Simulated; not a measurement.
**TiSeS: elastic constants with PBEsol**

The system is TiSeS.

```
Se Ti S
1.0
     3.48827    0.00000    0.00000
    -1.74413    3.02093    0.00000
     0.00000    0.00000    6.18189
Se Ti S
1 1 1
Direct
  0.66667 0.33333 0.24321
  0.33333 0.66667 0.98598
  0.00000 0.00000 0.77081
```

The cell comes from a database or a generator and needn't be the stable form of this composition.

- Program: an electronic-structure code
- Task: elastic constants
- Functional: PBEsol
- Potentials or basis: all-electron LAPW, scalar-relativistic
- Cutoff: 262 eV (chosen from the basis error)
- Basis error allowed: 0.002 eV/atom
- k mesh: 7 × 7 × 4
- Occupations: fermi-dirac, width 0.05 eV
- Spin: no spin polarisation

```json
{
 "Pressure": "-2.8 GPa",
 "Largest force": "0.163 eV/Å",
 "Band gap on the k mesh": "none (metal or under the smearing width)",
 "Voigt bulk modulus": "78 GPa"
}
```

Forces on the atoms (eV/Å):
```
Se   0.000  0.000  0.062
Ti   0.000  0.000 -0.163
S    0.000  0.000  0.101
```

Stress tensor (GPa, compression positive):
```
-3.71  0.00  0.00
 0.00 -3.71  0.00
 0.00  0.00 -0.95
```

Levels at points of the mesh, in eV from the Fermi level:
```tsv
k point	band 23	band 24	band 25	band 26	band 27	band 28
(0.00, 0.00, 0.00)	-0.50	0.29	0.29	0.37	0.37	0.86
(0.00, 0.00, -0.50)	-2.31	0.20	0.20	0.37	0.37	1.26
```

Elastic tensor in Voigt notation (GPa, ions clamped, in the Cartesian axes of the cell as first typed):
```
143  40  53 -17   0   0
 40 143  53  17   0   0
 56  56 120   0   0   0
-17  17   0  63   0   0
  0   0   0   0  63 -17
  0   0   0   0 -17  51
```

It took 120 s on 2 threads of Arm Neoverse V2 (shared host), peak memory 0.45 GiB.

Caveat: the k mesh is thin for a metal, which can move the energy by tens of meV per atom; a metal's response needs a denser mesh; elastic constants of metals need much finer meshes, so these are rough; this functional lacks dispersion, which binds the layers, so the pressure and a relaxed spacing across them are unreliable.
